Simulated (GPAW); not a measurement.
MgS (Niningerite):

```
CELL_PARAMETERS angstrom
0.00000 2.60165 2.60165
2.60165 0.00000 2.60165
2.60165 2.60165 0.00000
ATOMIC_POSITIONS crystal
S 0.50000 0.50000 0.50000
Mg 0.00000 0.00000 0.00000
```

| Property | Result |
| --- | --- |
| Program | GPAW 26.7.0 |
| Task | relaxation of cell and atoms |
| Functional | PBEsol |
| Dispersion | D4 |
| Potentials or basis | PAW data sets generated in the run's folder for this functional |
| Cutoff | 800 eV |
| Basis | pw |
| k mesh | 9 × 9 × 9 |
| Occupations | fermi-dirac, width 0.05 eV |
| Spin | no spin polarisation |

At the start: pressure -2.3 GPa; volume 17.61 Å³/atom.

Question: Where does the relaxation end?

Answer: Over 3 steps the energy falls by 3.8 meV/atom and the volume is 17.07 Å³/atom (-3.1 %); space group Fm-3m (No. 225, to 0.05 Å).

Step by step:
| step | energy change (eV) | largest force (eV/Å) | pressure (GPa) | volume (Å³) |
| --- | --- | --- | --- | --- |
| 1 | 0.0000 | 0.0000 | -2.33 | 35.22 |
| 2 | -0.0025 | 0.0000 | -1.93 | 35.03 |
| 3 | -0.0076 | 0.0000 | 0.07 | 34.14 |

Final structure:
```
CELL_PARAMETERS angstrom
0.00000 2.57479 2.57479
2.57479 0.00000 2.57479
2.57479 2.57479 0.00000
ATOMIC_POSITIONS crystal
S 0.50000 0.50000 0.50000
Mg 0.00000 0.00000 0.00000
```

Caveat: the real-space grid changes only in steps as the cell moves.

Run time: the PBEsol+D4 cell relaxation behind this (2 atoms in its input) took 98 s of wall time on one thread of Intel Xeon Platinum 8488C (Sapphire Rapids). The host was shared with other jobs.
